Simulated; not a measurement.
Computed with DFT PBE, scalar-relativistic, plane waves, PAW. Settings: cutoff 420 eV, Γ-centred meshes spaced at most about 0.3 Å⁻¹, and about 0.25 Å⁻¹ or finer for metals (2π included), Gaussian smearing. No spin polarisation.

Temperature and zero-point effects are left out.

Problem. Order these relaxed structures of Pd₄S by energy, lowest first, with the energy over the lowest of them.
A.

```
CELL_PARAMETERS angstrom
4.40849 0.00000 0.00000
-2.20425 3.81787 0.00000
0.00000 0.00000 7.05942
ATOMIC_POSITIONS crystal
Pd 0.00000 0.00000 0.69176
Pd 0.00000 0.00000 0.30823
Pd 0.33333 0.66667 0.00000
Pd 0.66667 0.33333 0.00000
S 0.00000 0.00000 0.00000
```

B.

```
CELL_PARAMETERS angstrom
5.18302 0.00000 0.00000
0.00000 5.18302 0.00000
0.00000 0.00000 5.65797
ATOMIC_POSITIONS crystal
Pd 0.76763 0.35116 0.84270
Pd 0.85116 0.26763 0.34270
Pd 0.14884 0.73237 0.34270
Pd 0.64884 0.76763 0.15730
Pd 0.26763 0.14884 0.65730
Pd 0.73237 0.85116 0.65730
Pd 0.23237 0.64884 0.84270
Pd 0.35116 0.23237 0.15730
S 0.50000 0.50000 0.50000
S 0.00000 0.00000 0.00000
```

C.

```
CELL_PARAMETERS angstrom
5.15244 0.00000 0.00000
-2.57622 4.46214 0.00000
0.00000 0.00000 4.48749
ATOMIC_POSITIONS crystal
Pd 0.00000 0.00000 0.76314
Pd 0.50000 0.00000 0.09059
Pd 0.00000 0.50000 0.09059
Pd 0.50000 0.50000 0.09059
S 0.00000 0.00000 0.25600
```

Solution. B (0 meV/atom), C (494 meV/atom), A (828 meV/atom). Forms: B P-42_1c; C P6mm; A P6/mmm. Counting Pd atoms around S (those within 1.25 times the shortest such distance or 1.15 times the sum of covalent radii; a plus sign parts nearer from farther groups): B has S 8; C has S 2+6; A has S 2+6. Origin: A and C, invented; B, reached from a Materials Project cell.

Cells relaxed within their symmetry can be saddle points. Some structure types and database cells were kept out of the candidates from the start, so a known form may be missing.
